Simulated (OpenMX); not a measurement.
# InTe (Fm-3m) in OpenMX: notebook

One crystal, InTe, is run at these levels: PBE; tasks: single point.

Program: OpenMX 3.8.5. These are calculated values, not measurements. Logs are shortened: lines on timing, memory, paths and dates and some standing lists are left out, and cuts for length are marked.

### Step 1. Starting point

The structure is cubic, space group Fm-3m (No. 225). The conventional cell has a = 6.160 Å, b = 6.160 Å, c = 6.160 Å, α = 90.00°, β = 90.00°, γ = 90.00°. Te (site symmetry m-3m) has 6 In at 3.08 Å as nearest neighbours. In (site symmetry m-3m) has 6 Te at 3.08 Å as nearest neighbours.

### Step 2. Single point, PBE

Input file InTe.dat:

```
System.CurrrentDirectory             ./
System.Name                          InTe
DATA.PATH                            ./DFT_DATA13
level.of.stdout                      1
level.of.fileout                     0
Species.Number                       2
<Definition.of.Atomic.Species
  Te  Te7.0-s3p2d2f1         Te_PBE13
  In  In7.0-s3p2d2           In_PBE13
Definition.of.Atomic.Species>

Atoms.Number                         2
Atoms.SpeciesAndCoordinates.Unit     FRAC
<Atoms.SpeciesAndCoordinates
    1  Te    0.5000000000    0.5000000000    0.5000000000   8.000  8.000
    2  In    0.0000000000    0.0000000000    0.0000000000   6.500  6.500
Atoms.SpeciesAndCoordinates>

Atoms.UnitVectors.Unit               Ang
<Atoms.UnitVectors
     0.0000000000    3.0800000000    3.0800000000
     3.0800000000    0.0000000000    3.0800000000
     3.0800000000    3.0800000000    0.0000000000
Atoms.UnitVectors>

scf.XcType                           GGA-PBE
scf.SpinPolarization                 off
scf.ElectronicTemperature            580.226
scf.energycutoff                     700.0
scf.maxIter                          100
scf.EigenvalueSolver                 band
scf.Kgrid                            7 7 7
scf.Mixing.Type                      rmm-diisk
scf.Init.Mixing.Weight               0.05
scf.Min.Mixing.Weight                0.001
scf.Max.Mixing.Weight                0.3
scf.Mixing.History                   25
scf.Mixing.StartPulay                8
scf.criterion                        1.0e-8
scf.stress.tensor                    on
MD.Type                              nomd
```

Potentials or basis: OpenMX 2013 PBE set, Te7.0-s3p2d2f1, In7.0-s3p2d2, grid cutoff 700 Ry.

Launch:

```
$ openmx InTe.dat -nt 1 > InTe.std
```

InTe.out:

```text
Required cutoff energy (Ryd) for 3D-grids = 700.0000
      Used cutoff energy (Ryd) for 3D-grids = 685.2325, 685.2325, 685.2325
  Num. of grids of a-, b-, and c-axes = 56, 56, 56

  Num.Grid1.    56
  Num.Grid2.    56
  Num.Grid3.    56

  Cell_Volume =    394.347100982819 (Bohr^3)
  GridVol     =      0.002245507818 (Bohr^3)
  Cell vectors (bohr) of the grid cell (gtv)
    gtv_a =  0.000000000000,  0.103934929372,  0.103934929372
    gtv_b =  0.103934929372,  0.000000000000,  0.103934929372
    gtv_c =  0.103934929372,  0.103934929372,  0.000000000000
    |gtv_a| =  0.146986186722
    |gtv_b| =  0.146986186722
    |gtv_c| =  0.146986186722

***********************************************************

***********************************************************
                  SCF history at MD= 1
***********************************************************

   SCF=   1  NormRD=  1.000000000000  Uele= -24.458029771423
   SCF=   2  NormRD=  0.481196112082  Uele= -24.477237649643
   SCF=   3  NormRD=  0.431973709719  Uele= -24.499595846777
   SCF=   4  NormRD=  0.244136027308  Uele= -24.594668315728
   SCF=   5  NormRD=  0.156951144831  Uele= -24.654813233831
   SCF=   6  NormRD=  0.107059191773  Uele= -24.692995720215
   SCF=   7  NormRD=  0.074429332494  Uele= -24.717281429585
   SCF=   8  NormRD=  0.051995850561  Uele= -24.732774750328
   SCF=   9  NormRD=  0.003625292513  Uele= -24.762005757501
   SCF=  10  NormRD=  0.001387166594  Uele= -24.760973452218
   SCF=  11  NormRD=  0.000164565227  Uele= -24.761082496801
   SCF=  12  NormRD=  0.000017115702  Uele= -24.760981712204
   SCF=  13  NormRD=  0.000000397530  Uele= -24.760982559122
   SCF=  14  NormRD=  0.000000052219  Uele= -24.760982227414
   SCF=  15  NormRD=  0.000000006893  Uele= -24.760982234021

***********************************************************
        Total energy (Hartree) at MD = 1
***********************************************************

  Uele.        -24.760982234021

  Ukin.        108.169563090005
  UH0.       -1313.595679616878
  UH1.           0.003354396943
  Una.         -84.715978887740
  Unl.         -23.218602930160
  Uxc0.        -12.678784066951
  Uxc1.        -12.678784066951
  Ucore.      1182.371551790902
  Uhub.          0.000000000000
  Ucs.           0.000000000000
  Uzs.           0.000000000000
[... 137 lines left out ...]
  s           1   -0.004484240 -0.004484240  -0.008968481   0.000000000
   sum over m     -0.004484240 -0.004484240  -0.008968481   0.000000000
  s           2   -0.004748353 -0.004748353  -0.009496705   0.000000000
   sum over m     -0.004748353 -0.004748353  -0.009496705   0.000000000
   sum over m+mul  0.940136438  0.940136438   1.880272876   0.000000000
  px          0    0.699662032  0.699662032   1.399324063   0.000000000
  py          0    0.699662082  0.699662082   1.399324163   0.000000000
  pz          0    0.699662148  0.699662148   1.399324296   0.000000000
   sum over m      2.098986261  2.098986261   4.197972522   0.000000000
  px          1   -0.002915031 -0.002915031  -0.005830062   0.000000000
  py          1   -0.002915036 -0.002915036  -0.005830072   0.000000000
  pz          1   -0.002915047 -0.002915047  -0.005830094   0.000000000
   sum over m     -0.008745114 -0.008745114  -0.017490227   0.000000000
   sum over m+mul  2.090241147  2.090241147   4.180482295   0.000000000
  d3z^2-r^2   0    1.000009489  1.000009489   2.000018979   0.000000000
  dx^2-y^2    0    1.000009492  1.000009492   2.000018985   0.000000000
  dxy         0    0.999988395  0.999988395   1.999976790   0.000000000
  dxz         0    0.999988395  0.999988395   1.999976790   0.000000000
  dyz         0    0.999988395  0.999988395   1.999976790   0.000000000
   sum over m      4.999984167  4.999984167   9.999968333   0.000000000
  d3z^2-r^2   1    0.046130651  0.046130651   0.092261302   0.000000000
  dx^2-y^2    1    0.046130531  0.046130531   0.092261062   0.000000000
  dxy         1    0.015535995  0.015535995   0.031071991   0.000000000
  dxz         1    0.015535870  0.015535870   0.031071740   0.000000000
  dyz         1    0.015536023  0.015536023   0.031072047   0.000000000
   sum over m      0.138869070  0.138869070   0.277738141   0.000000000
   sum over m+mul  5.138853237  5.138853237  10.277706474   0.000000000
  f5z^2-3r^2  0    0.003821133  0.003821133   0.007642266   0.000000000
  f5xz^2-xr^2 0    0.000135577  0.000135577   0.000271155   0.000000000
  f5yz^2-yr^2 0    0.000135568  0.000135568   0.000271136   0.000000000
  fzx^2-zy^2  0   -0.002075785 -0.002075785  -0.004151571   0.000000000
  fxyz        0    0.001318651  0.001318651   0.002637302   0.000000000
  fx^3-3*xy^2 0    0.001609779  0.001609779   0.003219558   0.000000000
  f3yx^2-y^3  0    0.001609788  0.001609788   0.003219576   0.000000000
   sum over m      0.006554711  0.006554711   0.013109423   0.000000000
   sum over m+mul  0.006554711  0.006554711   0.013109423   0.000000000

    2   In          Up spin      Down spin     Sum           Diff
            multiple
  s           0    0.744908472  0.744908472   1.489816945   0.000000000
   sum over m      0.744908472  0.744908472   1.489816945   0.000000000
  s           1    0.002245201  0.002245201   0.004490403   0.000000000
   sum over m      0.002245201  0.002245201   0.004490403   0.000000000
  s           2    0.001744995  0.001744995   0.003489989   0.000000000
   sum over m      0.001744995  0.001744995   0.003489989   0.000000000
   sum over m+mul  0.748898669  0.748898669   1.497797337   0.000000000
  px          0    0.175958968  0.175958968   0.351917936   0.000000000
  py          0    0.175958841  0.175958841   0.351917681   0.000000000
  pz          0    0.175958813  0.175958813   0.351917626   0.000000000
   sum over m      0.527876622  0.527876622   1.055753243   0.000000000
  px          1   -0.015539961 -0.015539961  -0.031079922   0.000000000
  py          1   -0.015539920 -0.015539920  -0.031079839   0.000000000
  pz          1   -0.015539905 -0.015539905  -0.031079811   0.000000000
   sum over m     -0.046619786 -0.046619786  -0.093239572   0.000000000
   sum over m+mul  0.481256836  0.481256836   0.962513671   0.000000000
  d3z^2-r^2   0    0.996811759  0.996811759   1.993623517   0.000000000
  dx^2-y^2    0    0.996811751  0.996811751   1.993623502   0.000000000
  dxy         0    0.998090018  0.998090018   1.996180035   0.000000000
  dxz         0    0.998090013  0.998090013   1.996180025   0.000000000
  dyz         0    0.998090008  0.998090008   1.996180016   0.000000000
   sum over m      4.987893548  4.987893548   9.975787096   0.000000000
  d3z^2-r^2   1    0.033355401  0.033355401   0.066710803   0.000000000
  dx^2-y^2    1    0.033355570  0.033355570   0.066711140   0.000000000
  dxy         1    0.013151472  0.013151472   0.026302944   0.000000000
  dxz         1    0.013151480  0.013151480   0.026302960   0.000000000
  dyz         1    0.013151490  0.013151490   0.026302981   0.000000000
   sum over m      0.106165414  0.106165414   0.212330828   0.000000000
   sum over m+mul  5.094058962  5.094058962  10.188117923   0.000000000

***********************************************************
       xyz-coordinates (Ang) and forces (Hartree/Bohr)
***********************************************************

<coordinates.forces
  2
    1    Te     3.08000   3.08000   3.08000  -0.000000000045  0.000000000000  0.000000000000
    2    In     0.00000   0.00000   0.00000   0.000000000045 -0.000000000000 -0.000000000000
coordinates.forces>

***********************************************************
       Fractional coordinates of the final structure
***********************************************************

     1     Te     0.50000000000000   0.50000000000000   0.50000000000000
     2     In     0.00000000000000   0.00000000000000   0.00000000000000
```

InTe.std:

```text
*******************************************************
 Welcome to OpenMX   Ver. 3.8.5
 Copyright (C), 2002-2014, T. Ozaki
 OpenMX comes with ABSOLUTELY NO WARRANTY.
 This is free software, and you are welcome to
 redistribute it under the constitution of the GNU-GPL.
*******************************************************
[... 216 lines left out ...]
  Uzs   =       0.000000000000
  Uzo   =       0.000000000000
  Uef   =       0.000000000000
  UvdW  =       0.000000000000
  Utot  =    -156.343360290830

*******************************************************
             MD or geometry opt. at MD = 1
*******************************************************

outputting data on grids to files...

The calculation was normally finished.
```

It took 94 s on 1 thread of Arm Neoverse V1, shared host; peak memory 1.4 GiB.

What came out:

```yaml
Free_energy: -4254.3318 eV
Pressure: 4.4 GPa
Band_gap_on_the_k_mesh: none (metal or under the smearing width)
Mulliken_charges: Te -0.35; In +0.35 e
```

Caveat: Mulliken charges move with the basis; the basis of atomic orbitals isn't converged, which shifts pressures, moduli and gaps.

### Step 3. Single point, PBE (atom 1 moved by [0.0, 0.0354, 0.0354] A)

InTe.dat, as its differences from that of step 2:

```diff
@@ -4,3 +4,3 @@
 level.of.stdout                      1
-level.of.fileout                     0
+level.of.fileout                     1
 Species.Number                       2
@@ -14,3 +14,3 @@
 <Atoms.SpeciesAndCoordinates
-    1  Te    0.5000000000    0.5000000000    0.5000000000   8.000  8.000
+    1  Te    0.5114790062    0.5000000000    0.5000000000   8.000  8.000
     2  In    0.0000000000    0.0000000000    0.0000000000   6.500  6.500
@@ -39,3 +39,3 @@
 scf.criterion                        1.0e-8
-scf.stress.tensor                    on
 MD.Type                              nomd
+scf.fixed.grid                       0.000000000000 0.000000000000 0.000000000000
```

Potentials or basis: OpenMX 2013 PBE set, Te7.0-s3p2d2f1, In7.0-s3p2d2, grid cutoff 700 Ry.

Launch:

```
$ openmx InTe.dat -nt 1 > InTe.std
```

InTe.out:

```text
Required cutoff energy (Ryd) for 3D-grids = 700.0000
      Used cutoff energy (Ryd) for 3D-grids = 685.2325, 685.2325, 685.2325
  Num. of grids of a-, b-, and c-axes = 56, 56, 56

  Num.Grid1.    56
  Num.Grid2.    56
  Num.Grid3.    56

  Cell_Volume =    394.347100982819 (Bohr^3)
  GridVol     =      0.002245507818 (Bohr^3)
  Cell vectors (bohr) of the grid cell (gtv)
    gtv_a =  0.000000000000,  0.103934929372,  0.103934929372
    gtv_b =  0.103934929372,  0.000000000000,  0.103934929372
    gtv_c =  0.103934929372,  0.103934929372,  0.000000000000
    |gtv_a| =  0.146986186722
    |gtv_b| =  0.146986186722
    |gtv_c| =  0.146986186722

***********************************************************

***********************************************************
                  SCF history at MD= 1
***********************************************************

   SCF=   1  NormRD=  1.000000000000  Uele= -24.458822108508
   SCF=   2  NormRD=  0.481497845431  Uele= -24.478051181179
   SCF=   3  NormRD=  0.432254680196  Uele= -24.500438261771
   SCF=   4  NormRD=  0.244411313616  Uele= -24.595583138501
[... 203 lines left out ...]

    2   In          Up spin      Down spin     Sum           Diff
            multiple
  s           0    0.744705959  0.744705959   1.489411919   0.000000000
   sum over m      0.744705959  0.744705959   1.489411919   0.000000000
  s           1    0.002246784  0.002246784   0.004493568   0.000000000
   sum over m      0.002246784  0.002246784   0.004493568   0.000000000
  s           2    0.001751640  0.001751640   0.003503280   0.000000000
   sum over m      0.001751640  0.001751640   0.003503280   0.000000000
   sum over m+mul  0.748704383  0.748704383   1.497408766   0.000000000
  px          0    0.175955566  0.175955566   0.351911133   0.000000000
  py          0    0.176176230  0.176176230   0.352352460   0.000000000
  pz          0    0.176176212  0.176176212   0.352352424   0.000000000
   sum over m      0.528308008  0.528308008   1.056616017   0.000000000
  px          1   -0.015558752 -0.015558752  -0.031117504   0.000000000
  py          1   -0.015529195 -0.015529195  -0.031058390   0.000000000
  pz          1   -0.015529184 -0.015529184  -0.031058367   0.000000000
   sum over m     -0.046617131 -0.046617131  -0.093234261   0.000000000
   sum over m+mul  0.481690878  0.481690878   0.963381755   0.000000000
  d3z^2-r^2   0    0.996812424  0.996812424   1.993624848   0.000000000
  dx^2-y^2    0    0.996812790  0.996812790   1.993625581   0.000000000
  dxy         0    0.998085055  0.998085055   1.996170111   0.000000000
  dxz         0    0.998085052  0.998085052   1.996170103   0.000000000
  dyz         0    0.998078340  0.998078340   1.996156680   0.000000000
   sum over m      4.987873661  4.987873661   9.975747323   0.000000000
  d3z^2-r^2   1    0.033382119  0.033382119   0.066764238   0.000000000
  dx^2-y^2    1    0.033366631  0.033366631   0.066733262   0.000000000
  dxy         1    0.013168673  0.013168673   0.026337346   0.000000000
  dxz         1    0.013168682  0.013168682   0.026337364   0.000000000
  dyz         1    0.013188092  0.013188092   0.026376185   0.000000000
   sum over m      0.106274198  0.106274198   0.212548395   0.000000000
   sum over m+mul  5.094147859  5.094147859  10.188295718   0.000000000

***********************************************************
       xyz-coordinates (Ang) and forces (Hartree/Bohr)
***********************************************************

<coordinates.forces
  2
    1    Te     3.08000   3.11536   3.11536   0.000009696860 -0.001662737903 -0.001662739568
    2    In     0.00000   0.00000   0.00000  -0.000009771303  0.001743347108  0.001743352551
coordinates.forces>

***********************************************************
       Fractional coordinates of the final structure
***********************************************************

     1     Te     0.51147900620000   0.50000000000000   0.50000000000000
     2     In     0.00000000000000   0.00000000000000   0.00000000000000
```

Run time: 90 s. Hardware: 1 thread of Arm Neoverse V1, shared host; peak memory 1.4 GiB.

What came out:

| Quantity | Value |
| --- | --- |
| Free energy | -4254.3286 eV |
| Largest force | 0.127 eV/Å |
| Band gap on the k mesh | none (metal or under the smearing width) |
| Mulliken charges | Te -0.35; In +0.35 e |

Forces on the atoms (eV/Å):
```
Te   0.000 -0.086 -0.086
In  -0.001  0.090  0.090
```

Caveat: Mulliken charges move with the basis; the basis of atomic orbitals isn't converged, which shifts pressures, moduli and gaps. Spin-orbit coupling is left out, which matters for the levels of Te.

### Step 4. Single point, PBE (atom 1 moved by [0.0, -0.0354, -0.0354] A)

InTe.dat, as its differences from that of step 3:

```diff
@@ -14,3 +14,3 @@
 <Atoms.SpeciesAndCoordinates
-    1  Te    0.5114790062    0.5000000000    0.5000000000   8.000  8.000
+    1  Te    0.4885209938    0.5000000000    0.5000000000   8.000  8.000
     2  In    0.0000000000    0.0000000000    0.0000000000   6.500  6.500
```

Launch:

```
$ openmx InTe.dat -nt 1 > InTe.std
```

Run time: 90 s. Hardware: 1 thread of Arm Neoverse V1, shared host; peak memory 1.4 GiB.

The run converged. Its results:

```yaml
Free_energy: -4254.3286 eV
Largest_force: 0.127 eV/Å
Band_gap_on_the_k_mesh: none (metal or under the smearing width)
Mulliken_charges: Te -0.35; In +0.35 e
```

Forces in eV/Å, atoms in the order of the input:
```
Te   0.000  0.086  0.086
In   0.001 -0.090 -0.090
```

Levels at points of the mesh, in eV from the Fermi level:
```csv
k point,band 13,band 14,band 15,band 16,band 17,band 18
"(0.00, 0.00, 0.00)",-1.65,-1.65,-1.64,5.34,5.35,5.42
```

Caveat: Mulliken charges move with the basis; the basis of atomic orbitals isn't converged, which shifts pressures, moduli and gaps. Spin-orbit coupling is left out, which matters for the levels of Te.

(Part 1 of 2 ends here.)
